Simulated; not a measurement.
Crystal: NiHg.

```
Hg Ni
1.0
     2.98399    0.00000    0.00000
     0.00000    2.98399    0.00000
     0.00000    0.00000    3.14000
Hg Ni
1 1
Direct
  0.00000 0.00000 0.00000
  0.50000 0.50000 0.50000
```

| Item | Value |
| --- | --- |
| Program | unnamed code |
| Task | single point |
| Functional | PBE |
| Potentials or basis | all-electron LAPW, scalar-relativistic |
| Cutoff | 290 eV (chosen from the basis error) |
| Basis error allowed | 0.001 eV/atom |
| k mesh | 9 × 9 × 9 |
| Occupations | fermi-dirac, width 0.05 eV |
| Spin | collinear spin, ferromagnetic start |
| Starting moments | [0.0, 1.0] μB |

On this cell: pressure 18.3 GPa; largest force under 0.003 eV/Å; net moment 0.00 μB per cell; band gap on the k mesh none (metal or under the smearing width).

The same run follows on a disturbed copy (atoms moved at random, drawn with an rms of 0.05 Å):

```
Hg Ni
1.0
     2.98399    0.00000    0.00000
     0.00000    2.98399    0.00000
     0.00000    0.00000    3.14000
Hg Ni
1 1
Direct
  0.00546 0.99824 0.02097
  0.50696 0.48982 0.50543
```

Question: What does the disturbed cell give?

Answer: The energy (extrapolated to zero smearing) moves by +6.3 meV/atom; pressure 18.6 GPa; largest force 0.460 eV/Å; net moment 0.00 μB per cell; band gap on the k mesh none (metal or under the smearing width).

Forces in eV/Å, atoms in the order of the input:
```
Hg   0.034 -0.192 -0.417
Ni  -0.034  0.192  0.417
```

Stress tensor (GPa, compression positive):
```
19.15 -0.02 -0.04
-0.02 19.09  0.21
-0.04  0.21 17.57
```

Caveats: the starting moments weren't kept; so large a pressure means that the cell lies far from this level's equilibrium, or that cutoff or potentials fall short (some runs).

Timing: of two timed runs behind this (PBE single point; inputs of 2 atoms), the shorter took 1.8 min of wall time and the longer 9.5 min, on 2 threads of Intel Xeon at 2.5 GHz (Skylake/Cascade Lake). Launch command: `dft run input.yaml --threads 2 --pin off --max-ram 6144MiB --backend cpu --events-out ev --progress --plain --runs-dir out`. The hosts were shared, and the program was a development build.
